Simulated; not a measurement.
# NiI2 (R-3m): which magnetic order lies lowest

The task here is to estimate one member of a computed series from the others.

The COD entry's cell or inner coordinates are ideal or old and differ from later refinements, so a difference from it is no clean test against experiment.

Method: DFT PBE+U (U_eff = 6.2 eV on Ni 3d), scalar-relativistic, plane waves, PAW.

The runs add the D3(BJ) dispersion term to the functional named.

## The system as given

The structure is trigonal, space group R-3m (No. 166). Conventional cell: a = 3.949 Å, b = 3.949 Å, c = 19.829 Å, α = 90.00°, β = 90.00°, γ = 120.00°. Around Ni (site symmetry -3m) lie 6 I at 2.76 Å. I (site symmetry 3m) has 3 Ni at 2.76 Å as nearest neighbours.

Structure file:

```
Ni I
1.0
     1.97469    1.14009    6.60975
    -1.97469    1.14009    6.60975
     0.00000   -2.28017    6.60975
Ni I
1 2
Direct
  0.00000 0.00000 0.00000
  0.25448 0.25448 0.25448
  0.74552 0.74552 0.74552
```

This cell comes from an earlier session at PBE+U (U_eff = 6.2 eV on Ni 3d): 29.761 Å³/atom at 0.02 GPa, on a 8×8×8 mesh.

Set-up of the first run:

The input, input.yaml:

```yaml
crystal:
  lattice:
    - [1.9746887378, -1.1400870743, 13.2195051599]
    - [0.0, 2.2801741487, 13.2195051599]
    - [-1.9746887378, -1.1400870743, 13.2195051599]
  atoms:
    - { symbol: Ni, position: [0.0, 0.0, 0.0], spin: 2.0 }
    - { symbol: I, position: [0.1272391518, 0.1272391518, 0.1272391518] }
    - { symbol: I, position: [0.3727608482, 0.3727608482, 0.3727608482] }
    - { symbol: Ni, position: [0.5, 0.5, 0.5], spin: -2.0 }
    - { symbol: I, position: [0.6272391518, 0.6272391518, 0.6272391518] }
    - { symbol: I, position: [0.8727608482, 0.8727608482, 0.8727608482] }
basis:
  ecutwfc: 420
  ecutrho_ratio: 4
kpoints:
  mp_grid: { grid: [4, 4, 4] }
hamiltonian:
  xc: pbe
  hubbard: { sites: [{ species: Ni, l: d, u_eff: 6.2 }] }
  dispersion: d3bj
scf:
  occupations: { method: gaussian, width: 0.05 }
output:
  forces: true
  stress: true
  eigenvalues: true
  populations: true
  hubbard: { sites: [{ species: Ni, l: d }] }
magnetization:
  spin_polarized: true
```

The run is started by

```
> dft run input.yaml --threads 8 --pin off --max-ram 22528MiB --backend cpu --events-out ev --progress --plain --runs-dir out
```

Steps of the session up to this table: Coarse mesh, to find the state of the open shells; Antiferromagnetic, propagation vector (0, 0, 3/2); Antiferromagnetic, propagation vector (0, -1/2, 1/2); Antiferromagnetic, propagation vector (-1/2, 0, 1).

One table of the session follows, with a row left open; its other results are not shown here.

| order | above the lowest (meV/atom) | gap on the mesh (eV) |
| --- | --- | --- |
| ferromagnetic | ? | ? |
| antiferromagnetic, propagation vector (0, 0, 3/2) | 0.0 | 1.45 |
| antiferromagnetic, propagation vector (0, -1/2, 1/2) | 4.1 | 1.42 |
| antiferromagnetic, propagation vector (-1/2, 0, 1) | 5.9 | 1.35 |

Estimate the missing values for ferromagnetic.

As computed: above the lowest (meV/atom): 2.5; gap on the mesh (eV): 1.26. In the column «above the lowest (meV/atom)» it lies between antiferromagnetic, propagation vector (0, 0, 3/2) (0.0) and antiferromagnetic, propagation vector (0, -1/2, 1/2) (4.1).

Caveats from the session: Only these orders were tried, at zero temperature; the one found in experiment may not be among them.

Wall-clock times, where recorded: PBE+U+D3(BJ) single point (6 runs, 6 atoms), 5.5 to 11 s each; PBE+U+D3(BJ) fixed-volume relaxation (3 atoms), 10 s; PBE+U+D3(BJ) cell relaxation (6 atoms), 36 s. They ran on 8 threads of Intel Xeon 6975P-C (Granite Rapids). The times give a sense of scale, and aren't a controlled comparison. The hosts were shared, and the program was a development build.
